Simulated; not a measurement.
Wanted: the native input for a run.

| Property | Result |
| --- | --- |
| Task | single point |
| Functional | r2SCAN |
| Potentials or basis | all-electron LAPW, scalar-relativistic |
| Cutoff | 282 eV (chosen from the basis error) |
| Basis error allowed | 0.002 eV/atom |
| k mesh | 6 × 6 × 6 |
| Occupations | fermi-dirac, width 0.05 eV |
| Spin | collinear spin, ferromagnetic start |
| Starting moments | [4.0, 4.0, 4.0, 0.0] μB |

The system is Mn3Si.

```
Mn Si
1.0
     0.00000    2.86100    2.86100
     2.86100    0.00000    2.86100
     2.86100    2.86100    0.00000
Mn Si
3 1
Direct
  0.75000 0.75000 0.75000
  0.25000 0.25000 0.25000
  0.50000 0.50000 0.50000
  0.00000 0.00000 0.00000
```

One way to write it, as run:

input.yaml

```yaml
crystal:
  lattice:
    - [0.0, 2.861, 2.861]
    - [2.861, 0.0, 2.861]
    - [2.861, 2.861, 0.0]
  atoms:
    - { symbol: Mn, position: [0.75, 0.75, 0.75], spin: 4.0 }
    - { symbol: Mn, position: [0.25, 0.25, 0.25], spin: 4.0 }
    - { symbol: Mn, position: [0.5, 0.5, 0.5], spin: 4.0 }
    - { symbol: Si, position: [0.0, 0.0, 0.0] }
kpoints:
  mp_grid: { grid: [6, 6, 6] }
scf:
  occupations: { method: fermi_dirac, width: 0.05 }
hamiltonian:
  xc: r2scan
  pseudopotentials: { kind: all_electron, lapw: { basis_error: 0.002 } }
magnetization:
  spin_polarized: true
output:
  forces: true
  stress: true
  eigenvalues: true
```

Potentials or basis: all-electron LAPW, scalar-relativistic.

The run is started by

```bash
$ dft run input.yaml --threads 4 --pin off --max-ram 12288MiB --backend cpu --events-out ev --progress --plain --runs-dir out
```

Results of the run:

The pressure is -4.6 GPa. The band gap on the k mesh is none (metal or under the smearing width), the net moment is 1.00 μB per cell and the absolute moment is 6.52 μB per cell. The site moments are Mn -2.01, -0.42, +3.32; Si +0.08 μB.

Caveat: the k mesh is thin for a metal, which can move the energy by tens of meV per atom; the starting moments weren't kept.

Wall time 3.8 min on 4 threads of Arm Neoverse V2 (shared host), peak memory 0.89 GiB.
